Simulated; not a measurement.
## Bi2Te2S: do the settings matter for the field gradients?

Cell: a COD entry, its atoms then relaxed with PBE in this cell.

```
CELL_PARAMETERS angstrom
2.15853 1.24623 10.00419
-2.15853 1.24623 10.00419
0.00000 -2.49245 10.00419
ATOMIC_POSITIONS crystal
Bi 0.60934 0.60934 0.60934
Bi 0.39066 0.39066 0.39066
Te 0.21691 0.21691 0.21691
Te 0.78309 0.78309 0.78309
S 0.00000 0.00000 0.00000
```

Atoms are numbered from 1 in the order listed; like atoms form one site, named after its first atom.

Reference run. All values are calculated (DFT, PBE, plane waves and PAW (field gradients read without the response of the frozen cores, which leaves them typically 4 to 6 % off), scalar-relativistic, 420 eV cutoff, Γ-centred 8×8×8 k-points, Fermi–Dirac smearing 0.02 eV), not measured.

Question: The input is changed as follows: `crystal.lattice`: [[2.1585286504, 1.2462270973, 10.0041877458], [-2.1585286504, 1.2462270973, 10.0041877458], [0.0, -2.4924541947, 10.0041877458]] → [[1.51097006, 0.87235897, 7.00293142], [-1.51097006, 0.87235897, 7.00293142], [0.0, -1.74471794, 7.00293142]]; `scf.max_iter`: not typed → 75. What happens to V_zz (10²¹ V/m²) and η?

Answer: 

```
site  atom  V_zz reference  η reference  V_zz changed  η changed
  Bi     1           -1.47         0.00         13.47       0.00
  Te     3           -0.67         0.00          0.26       0.00
   S     5           -0.13         0.00         -0.11       0.00
```

The largest change of V_zz is on Bi, from -1.47 to 13.47. V_zz changes sign on Bi (same axis), Te (same axis). At these positions, which the reference run relaxed to, the changed run has forces up to 32.7 eV/Å, so its atoms aren't at their own equilibrium. Its pressure is 535 GPa, against 0 GPa in the reference run. The gap closes in the changed run, so its gradients also hang on the k-mesh and the smearing. The changed input holds a lattice far too small, so its numbers aren't properties of the crystal.

On the reference run: Spin–orbit coupling is left out, which by the program's warning shifts gradients at and beside heavy atoms such as Bi by some per cent, and by up to a factor of two. With a gap of 0.2 eV on this mesh, small gradients can still move by 0.1 × 10²¹ V/m² or more as the k-mesh gets denser.

Timing: of two timed runs behind this (inputs of 5 atoms), the shorter took 24 s of wall time and the longer 3.1 min, on one thread of AMD EPYC (Zen 3). Launch command: `dft run input.yaml --threads 1 --pin off --max-ram 3072MiB --backend cpu --events-out ev --progress --plain --runs-dir out`. The hosts were shared with other jobs. The program was a development build.
